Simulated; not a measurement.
A run of the program:

The input input:

```
crystal:
  lattice:
    - [2.97732247, 0.0, 0.0]
    - [0.0, 2.97732247, 0.0]
    - [0.0, 0.0, 2.97732247]
  atoms:
    - { symbol: Rh, position: [0.5, 0.5, 0.5] }
    - { symbol: Al, position: [0.0, 0.0, 0.0] }
hamiltonian:
  xc:
    exchange: hjs_pbesol
    correlation: pbesol
    exx: { coeff: 0.25, omega: 0.207 }
  pseudopotentials: { kind: paw }
kpoints:
  mp_grid: { grid: [5, 5, 5] }
scf:
  occupations: { method: fermi_dirac, width: 0.05 }
output:
  forces: true
  stress: true
  eigenvalues: true
  write_density: true
  write_potential: true
  elf: true
  volumetric_format: npy
relax:
  f_tol: 0.01
  max_steps: 40
  cell: { stress_tol: 0.05 }
```

Hardware: 1 × NVIDIA H100 80GB HBM3 with 2 threads of AMD EPYC 7R13 Processor (Zen 3) (shared host).

Estimate the wall time of this run.

Run time: 24 s on 1 × NVIDIA H100 80GB HBM3 with 2 threads of AMD EPYC 7R13 Processor (Zen 3), on a shared host, peak memory 1.7 GiB. Counts: scf iterations 73, plane waves 485, k points 10, bands 14, ion steps 5.
